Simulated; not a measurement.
Crystal: TaF3.

```xyz
4
Lattice="3.9012 0.0000 0.0000 0.0000 3.9012 0.0000 0.0000 0.0000 3.9012" Properties=species:S:1:pos:R:3 pbc="T T T"
Ta    0.0000    0.0000    0.0000
F     0.0000    0.0000    1.9506
F     0.0000    1.9506    0.0000
F     1.9506    0.0000    0.0000
```

| Quantity | Value |
| --- | --- |
| Program | unnamed code |
| Task | relaxation of cell and atoms |
| Functional | PBE |
| Dispersion | D3(BJ) |
| Potentials or basis | built-in PAW |
| Cutoff | 420 eV (not typed: the program's choice for these potentials) |
| k mesh | 7 × 7 × 7 |
| Occupations | fermi-dirac, width 0.05 eV |
| Spin | no spin polarisation |

At the start: volume 14.84 Å³/atom.

Where does the relaxation end?

It ends after 8 steps and the volume is 17.37 Å³/atom (+17.0 %); space group Pm-3m (No. 221, to 0.05 Å).

The path:
```tsv
step	energy change (eV)	largest force (eV/Å)	volume (Å³)
1	0.0000	0.0000	59.37
2	-0.5756	0.0000	67.32
3	-0.5791	0.0000	68.17
4	-0.5788	0.0000	68.31
5	-0.6568	0.0000	68.31
6	-0.6605	0.0000	69.29
7	-0.6599	0.0000	69.50
8	-0.6639	0.0000	69.50
```

Final structure:
```xyz
4
Lattice="4.1114 0.0000 0.0000 0.0000 4.1114 0.0000 0.0000 0.0000 4.1114" Properties=species:S:1:pos:R:3 pbc="T T T"
Ta    0.0000    0.0000    0.0000
F     0.0000    0.0000    2.0557
F     0.0000    2.0557    0.0000
F     2.0557    0.0000    0.0000
```

Caveat: the volume moved by over 15 %; the plane-wave basis is chosen anew once the cell has moved, so the energies of steps on either side of that aren't comparable; the pressure holds a Pulay correction of +0.5 GPa for the finite cutoff; pairwise dispersion overbinds metals, which lowers pressure and volume.

Timing: a run of the PBE+D3(BJ) cell relaxation behind this (4 atoms in its input) needed 9.7 s (wall time) on 2 threads of Arm Neoverse V1, with a peak memory of 0.33 GiB. Command: `dft run input.yaml --threads 2 --pin off --max-ram 5632MiB --backend cpu --events-out ev --progress --plain --runs-dir out`. The host was shared, so the time is rough. The program was a development build.
